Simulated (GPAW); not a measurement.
Runs of GPAW 26.7.0 on WSeS. It takes space group P-3m1 (No. 164, trigonal). The conventional cell has a = 3.248 Å, b = 3.248 Å, c = 13.459 Å, α = 90.00°, β = 90.00°, γ = 120.00°. Around W (site symmetry 3m) lie 3 S at 2.42 Å and 3 Se at 2.53 Å. Se (site symmetry 3m) is surrounded by 3 W at 2.53 Å. Around S (site symmetry 3m) lie 3 W at 2.42 Å. The cell comes from a database or a generator and needn't be the stable form of this composition.

```tsv
level	gap on the mesh (eV)	pressure (GPa)	relaxed volume (Å³/atom)	largest force (eV/Å)
PBEsol+D3(BJ)+ATM	0.56	0.0	17.73	0.01
PBEsol+D3	0.68	0.0	(b)	0.02
PBEsol+D3(BJ)	(a)	0.0	17.56	-
PBEsol	0.94	0.0	19.24	0.01
```

Alike in all rows: task relaxation of cell and atoms; potentials or basis PAW data sets generated in the run's folder for this functional, pw; no spin polarisation; cell relaxed; k mesh 6 × 6 × 2; cutoff (eV) 600; smearing fermi-dirac 0.05 eV.

Estimate the missing entries.

(a) 0.52; (b) 18.11.

Caveats: the real-space grid changes only in steps as the cell moves; spin-orbit coupling is left out, which moves the levels of the heavy elements; this functional lacks dispersion, which binds the layers, so the pressure and a relaxed spacing across them are unreliable (some runs).

A k mesh can miss the band edges, and the runs leave out spin-orbit coupling on Se, W.

Time and hardware: 4 timed runs behind this (inputs of 6 atoms) took 9.6 to 14 min of wall time each, on one thread of Arm Neoverse V2. Among them: PBEsol cell relaxation, 9.6 min; PBEsol+D3 cell relaxation, 9.6 min; PBEsol+D3(BJ) cell relaxation, 14 min. The times give a sense of scale, and aren't a controlled comparison. The hosts were shared, so the times are rough.
